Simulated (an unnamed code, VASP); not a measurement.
## One calculation of AlO2, two programs

```
Al O
1.0
     1.48816   -5.40283    0.00000
     1.48816    5.40283    0.00000
     0.00000    0.00000    3.64661
Al O
2 4
Direct
  0.65090 0.31897 0.76697
  0.33785 0.68253 0.25141
  0.07716 0.95176 0.72942
  0.95916 0.08131 0.24310
  0.29823 0.72369 0.74900
  0.70944 0.29587 0.25165
```

Change from the starting cell: atoms moved at random, drawn with an rms of 0.05 Å.

Alike in both runs: task single point; functional PBEsol; k mesh 9 × 9 × 7; occupations fermi-dirac, width 0.05 eV; no spin polarisation.

|  | VASP | unnamed code |
| --- | --- | --- |
| version | VASP 6.6.1 | unnamed code |
| potentials or method | VASP PAW PBE potentials, release 64 (Al, O) | unnamed-code PAW |
| plane-wave cutoff (eV) | 520 | 420 |
| valence electrons in the cell | 30 | 30 |

The unnamed code gave:

```
gap on the k mesh at the Fermi level (eV)       : none
pressure (GPa)                                  : -3.4
largest component of the traceless stress (GPa) : 0.97
rms of the force components (eV/Å)              : 0.604
```

Task: Which values does VASP return?

Result: gap on the k mesh at the Fermi level (eV): none; pressure (GPa): -3.4; largest component of the traceless stress (GPa): 0.87; rms of the force components (eV/Å): 0.615.

Atom by atom the forces differ by 0.013 eV/Å (rms over components). A gap of «none» marks a metal or a gap that the smearing closes. With one functional, cell and mesh, what is left measures potentials, basis and numerics.

Caveats: the PAW data sets were made with another functional, which shifts forces and pressure a little (VASP); the pressure holds a Pulay correction of +0.9 GPa for the finite cutoff (unnamed code); the PAW data sets come from PBE, with cores solved anew for the run's functional, which leaves a small shift of forces and pressure (unnamed code).

Run times:

|  | VASP | unnamed code |
| --- | --- | --- |
| wall time | not given | 32 s |
| run on | 2 cores (one MPI rank each) | 1 thread |
| processor | AMD EPYC 9R45 (Zen 5) | Intel Xeon at 2.3 GHz |
| launch command | `mpirun -np 2 vasp_std > vasp.out` | `dft run input.yaml --threads 1 --pin off --max-ram 3584MiB --backend cpu --events-out ev --progress --plain --runs-dir out` |

Each run was timed once on a shared host, so it is rough. A time includes anything else that the run computed. The unnamed code was a development build.
